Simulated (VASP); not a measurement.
ZnAg:

```
Ag Zn
1.0
     3.15600    0.00000    0.00000
     0.00000    3.15600    0.00000
     0.00000    0.00000    3.15600
Ag Zn
1 1
Direct
  0.00000 0.00000 0.00000
  0.50000 0.50000 0.50000
```

```yaml
Program: VASP 6.6.1
Task: single point
Functional: PBE
Potentials_or_basis: VASP PAW PBE potentials, release 64 (Ag, Zn)
Cutoff: 520 eV
k_mesh: 8 × 8 × 8
Occupations: fermi-dirac, width 0.05 eV
Spin: no spin polarisation
```

On this cell: pressure 3.0 GPa; largest force zero by symmetry; band gap on the k mesh none (metal or under the smearing width).

The same run follows on a disturbed copy (atoms moved at random, drawn with an rms of 0.05 Å):

```xyz
2
Lattice="3.1560 0.0000 0.0000 0.0000 3.1560 0.0000 0.0000 0.0000 3.1560" Properties=species:S:1:pos:R:3 pbc="T T T"
Ag   -0.0288    0.0049    0.0486
Zn    1.6104    1.5976    1.5658
```

Q: What does the disturbed cell give?

A: The energy (extrapolated to zero smearing) moves by +7.1 meV/atom; pressure 3.2 GPa; largest force 0.329 eV/Å; band gap on the k mesh none (metal or under the smearing width).

Forces in eV/Å, atoms in the order of the input:
```
Ag   0.230  0.056 -0.228
Zn  -0.230 -0.056  0.228
```

Stress tensor (GPa, compression positive):
```
 3.20  0.07 -0.29
 0.07  3.34 -0.07
-0.29 -0.07  3.20
```

Of two timed runs behind this (PBE single point; inputs of 2 atoms), the shorter took 8.7 s of wall time and the longer 40 s, on one MPI rank of Intel Xeon 6975P-C (Granite Rapids). Launch command: `mpirun -np 1 vasp_std > vasp.out`. The hosts were shared, so the times are rough.
